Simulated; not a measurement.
A plane-wave DFT run (scalar-relativistic PAW potentials unless the input names others): input and command.

```yaml
crystal:
  lattice:
    - [4.6476503987, -0.4338123867, -0.1413316666]
    - [-0.5573327678, 5.5542689028, 0.3715704442]
    - [-0.160024073, 0.3274721507, 4.8697912265]
  atoms:
    - { symbol: Cu, position: [0.506853308, 0.0077736387, 0.3816382131] }
    - { symbol: Cu, position: [-0.020953849, 0.4841850171, 0.6493508088] }
    - { symbol: Cu, position: [0.0445182716, 0.2396029507, 0.0949578087] }
    - { symbol: Cu, position: [-0.0034004213, 0.7431790589, 0.1340035328] }
    - { symbol: Cu, position: [0.4973832241, 0.7672564757, 0.8695887645] }
    - { symbol: Cu, position: [0.5415457392, 0.279240252, 0.8449413172] }
    - { symbol: Sn, position: [-0.0140746491, -0.0069004038, 0.6671916478] }
    - { symbol: Sn, position: [0.4481283765, 0.4856630107, 0.3583279072] }
basis:
  ecutwfc: 420
kpoints:
  mp_grid: { grid: [8, 6, 8] }
hamiltonian:
  xc: pbesol
scf:
  occupations: { method: gaussian, width: 0.15 }
  max_iter: 75
output:
  forces: true
  eigenvalues: true
  stress: true
magnetization:
  spin_polarized: true
  initial_magnetization: 7
```

```bash
dft run input.yaml --threads 2 --pin off --max-ram 5120MiB --backend cpu --events-out ev --progress --plain --runs-dir out
```

Abridged log:
```
Basis set: ecut = 420 eV, 2431 PW (Γ), exchange–correlation on 64×80×72 points (8 copies of the dense FFT grid, shifted against one another)
Bands: 90, of which v1, the nominal top of the filled ones, is band 71 counted from 1 (70 counted from 0)
Symmetry: 1 space group operations
k-points: 196 of 384 (time reversal used)
SCF iter   1: F=—  HF=-51432.307472 eV  |F-HF|=—  |Δ(HF+E_count)|=         —  Δρ=1.46e-1 (↑1.42e-1 ↓1.46e-1) dr2=6.79e1  dr2_m=9.25e-1  M=7.000 μB ∫|m|=7.000 μB  β_m=1.00  ethr=3.10e-3  ⟨swp⟩=5.9  Hψ=131654  notcnv=0  defer=431
spin=Collinear: Kerker preconditioning applied to the charge; magnetization (m = ρ↑ − ρ↓) channel mixes plain (no charge-response kernel on spin).
SCF iter   2: F=—  HF=-51431.633065 eV  |F-HF|=—  |Δ(HF+E_count)|=         —  Δρ=1.10e-1 (↑6.51e-2 ↓1.10e-1) dr2=1.52e0  dr2_m=8.27e0  M=0.669 μB ∫|m|=0.752 μB  β_m=0.30  ethr=3.10e-3  ⟨swp⟩=3.0  Hψ=74958  notcnv=0  defer=3977
Mixer restart at iter 2: flushing history
SCF iter   3: F=—  HF=-51430.493277 eV  |F-HF|=—  |Δ(HF+E_count)|=    1.14e0  Δρ=7.80e-2 (↑7.80e-2 ↓4.46e-2) dr2=1.96e0  dr2_m=4.11e0  M=0.616 μB ∫|m|=0.712 μB  β_m=0.30  ethr=1.07e-3  ⟨swp⟩=2.3  Hψ=71673  notcnv=0  defer=4549
SCF iter   4: F=—  HF=-51430.565605 eV  |F-HF|=—  |Δ(HF+E_count)|=   7.23e-2  Δρ=5.54e-2 (↑5.54e-2 ↓3.78e-2) dr2=9.05e-1  dr2_m=2.35e0  M=0.437 μB ∫|m|=0.526 μB  β_m=0.30  ethr=1.07e-3  ⟨swp⟩=1.2  Hψ=40318  notcnv=0  defer=4522
SCF iter   5: F=—  HF=-51430.443434 eV  |F-HF|=—  |Δ(HF+E_count)|=   1.22e-1  Δρ=4.28e-2 (↑2.74e-2 ↓4.28e-2) dr2=1.94e-1  dr2_m=1.38e0  M=0.283 μB ∫|m|=0.360 μB  β_m=0.30  ethr=6.38e-4  ⟨swp⟩=2.0  Hψ=47966  notcnv=0  defer=4520
SCF iter   6: F=—  HF=-51430.541918 eV  |F-HF|=—  |Δ(HF+E_count)|=   9.85e-2  Δρ=3.36e-2 (↑1.86e-2 ↓3.36e-2) dr2=1.76e-1  dr2_m=7.65e-1  M=0.208 μB ∫|m|=0.275 μB  β_m=0.30  ethr=1.37e-4  ⟨swp⟩=1.0  Hψ=40372  notcnv=0  defer=4491
Mixer restart at iter 6: flushing history
spin-set hold released at iteration 6 (site moments contracting): the magnetisation degrees of freedom join the quasi-Newton model from the next iteration; the mixer history was flushed
SCF iter   7: F=—  HF=-51430.599661 eV  |F-HF|=—  |Δ(HF+E_count)|=   5.77e-2  Δρ=2.43e-2 (↑1.44e-2 ↓2.43e-2) dr2=8.07e-2  dr2_m=4.22e-1  M=0.154 μB ∫|m|=0.213 μB  β_m=0.65  ethr=1.24e-4  ⟨swp⟩=1.0  Hψ=30729  notcnv=0  defer=4491
SCF iter   8: F=—  HF=-51430.659170 eV  |F-HF|=—  |Δ(HF+E_count)|=   5.95e-2  Δρ=5.30e-3 (↑4.09e-3 ↓5.30e-3) dr2=6.99e-2  dr2_m=5.41e-4  M=0.001 μB ∫|m|=0.024 μB  β_m=0.49  ethr=5.68e-5  ⟨swp⟩=2.4  Hψ=59244  notcnv=0  defer=4491
   ...
SCF iter  12: F=—  HF=-51430.642609 eV  |F-HF|=—  |Δ(HF+E_count)|=   1.04e-3  Δρ=3.57e-4 (↑3.57e-4 ↓2.34e-4) dr2=3.30e-4  dr2_m=1.01e-5  M=0.001 μB ∫|m|=0.001 μB  β_m=0.62  ethr=9.59e-7  ⟨swp⟩=2.0  Hψ=59268  notcnv=0  defer=4502
SCF iter  13: F=—  HF=-51430.642648 eV  |F-HF|=—  |Δ(HF+E_count)|=   3.90e-5  Δρ=6.86e-5 (↑6.86e-5 ↓6.50e-5) dr2=1.36e-5  dr2_m=3.80e-7  M= 0.000 μB ∫|m|=0.001 μB  β_m=0.60  ethr=2.32e-7  ⟨swp⟩=2.0  Hψ=44075  notcnv=0  defer=4502
SCF iter  14: F=—  HF=-51430.642650 eV  |F-HF|=—  |Δ(HF+E_count)|=   2.54e-6  Δρ=4.43e-5 (↑4.19e-5 ↓4.43e-5) dr2=7.20e-6  dr2_m=1.06e-7  M= 0.000 μB ∫|m|=0.001 μB  β_m=0.55  ethr=9.54e-9  ⟨swp⟩=2.0  Hψ=57928  notcnv=0  defer=4502
SCF iter  15: F=—  HF=-51430.642650 eV  |F-HF|=—  |Δ(HF+E_count)|=   2.31e-7  Δρ=1.72e-5 (↑1.55e-5 ↓1.72e-5) dr2=1.43e-6  dr2_m=2.63e-8  M= 0.000 μB ∫|m|=0.000 μB  β_m=0.67  ethr=5.07e-9  ⟨swp⟩=2.4  Hψ=41900  notcnv=0  defer=4502
SCF iter  16: F=—  HF=-51430.642650 eV  |F-HF|=—  |Δ(HF+E_count)|=   9.98e-8  Δρ=6.42e-6 (↑6.40e-6 ↓6.42e-6) dr2=2.32e-7  dr2_m=3.99e-10  M= 0.000 μB ∫|m|=0.000 μB  β_m=0.63  ethr=1.01e-9  ⟨swp⟩=2.0  Hψ=43493  notcnv=0  defer=4502
SCF iter  17: F=—  HF=-51430.642650 eV  |F-HF|=—  |Δ(HF+E_count)|=   2.02e-8  Δρ=5.63e-6 (↑5.63e-6 ↓5.61e-6) dr2=1.23e-7  dr2_m=3.15e-10  M=0.000 μB ∫|m|=0.000 μB  β_m=0.51  ethr=7.04e-11  ⟨swp⟩=9.8  Hψ=160600  notcnv=0
SCF iter  18: F=—  HF=-51430.642650 eV  |F-HF|=—  |Δ(HF+E_count)|=   2.30e-8  Δρ=1.45e-6 (↑1.45e-6 ↓8.32e-7) dr2=9.92e-9  dr2_m=4.74e-10  M=0.000 μB ∫|m|=0.000 μB  β_m=0.63  ethr=7.04e-11  ⟨swp⟩=3.0  Hψ=90264  notcnv=0
SCF iter  19: F=-51430.642650 eV  HF=-51430.642650 eV  |F-HF|=3.92e-9  |Δ(HF+E_count)|=   1.67e-9  Δρ=1.08e-6 (↑7.13e-7 ↓1.08e-6) dr2=2.89e-9  dr2_m=6.03e-11  M=0.000 μB ∫|m|=0.000 μB  ethr=6.98e-12  ⟨swp⟩=3.0  Hψ=74923  notcnv=0
SCF 1 converged in 19 iterations: F = -51430.642650 eV  dr2 = 2.89e-9
WARN: the starting moments were not kept: the SCF closed with an absolute magnetisation of 1.4e-5 μB, where they sum to 7 μB in size (8 sites). That is at most 0.1 of that sum. Measured as dr2_m measures the in/out step, that magnetisation stands 2.0e-11 eV from none, at or under the dr2_threshold of 1.0e-7 eV: it is no larger than a step whose dr2_m would equal this threshold. The system may hold no moment; this SCF shows only that its start led to no more than that. To try another start: raise the starting moments (crystal.atoms[].spin, magnetization.per_species, magnetization.initial_magnet ...
SCF converged after 19 iterations
Magnetization: 0.0000 μB (71.0000 up, 71.0000 down)
Absolute magnetization: 0.0000 μB (∫|ρ↑−ρ↓|, with the PAW one-centre terms)
Spin contamination: 0.0000 ħ² per cell (⟨S²⟩ above its minimum at these occupations)
Per-site moments (μB) at R_I (Å): [(-2.17851766e-7, 1.05698732), (-3.66120784e-7, 0.96445745), (-3.46497132e-7, 1.00710420), (-2.87451167e-7, 1.03520166), (-2.42742833e-7, 1.06049583), (-4.79115931e-7, 0.96445745), (-2.53287587e-7, 1.03520166), (-2.14970640e-7, 1.03087978)]
Free energy (F): -51430.642650 eV
Harris-Foulkes:  -51430.642650 eV  (|F-HF|=3.92e-9)
Internal energy: -51430.611220 eV  (E = F + TS)
E sigma→0 (E₀):  -51430.626935 eV
Entropy (-TS):   -0.031430 eV (-3.929 meV/atom)
Fermi energy:    14.314313 eV
--- Forces (eV/Å), atoms counted from 1 ---
  atom   1  Cu    -0.52118221    -0.08201156    -0.77369448
  atom   2  Cu     0.53933247     0.66056748    -0.25175180
  atom   3  Cu    -0.44507130    -0.43921904     0.30309927
  atom   4  Cu     0.14579826    -0.51459376     0.69090848
  atom   5  Cu    -0.65481386    -0.11789697     0.16295856
  atom   6  Cu    -0.63032293    -0.55932896     0.99060682
  atom   7  Sn     0.75206636     0.11035706    -0.85456894
  atom   8  Sn     0.81420033     0.94212896    -0.26756234
--- Stress (GPa, compression-positive) ---
       -6.078385       2.756740       1.105153
        2.756740      -6.202352      -2.269777
        1.105153      -2.269777      -3.938574
  P = ⅓ Tr σ = -5.4064 GPa (-54.064 kbar)
```

Apart from outputs and empty bands, the input differs from a reference run on usual settings in magnetization: not typed → {"spin_polarized": true, "initial_magnetization": 7}; scf.max_iter: not typed → 75. The reference, at the same geometry (not necessarily relaxed), gave pressure -5.41 GPa, largest force 1.301 eV/Å, no gap on the mesh. This run converged in 19 SCF iterations (reference: 9) with an energy at zero smearing within 0.01 meV/atom of the reference's, pressure -5.41 GPa, largest force 1.301 eV/Å, no gap on the mesh.

Time: 2.1 min on 2 threads of AMD EPYC 9R45 96-Core Processor (Zen 5), on a shared host, peak memory 2.7 GiB.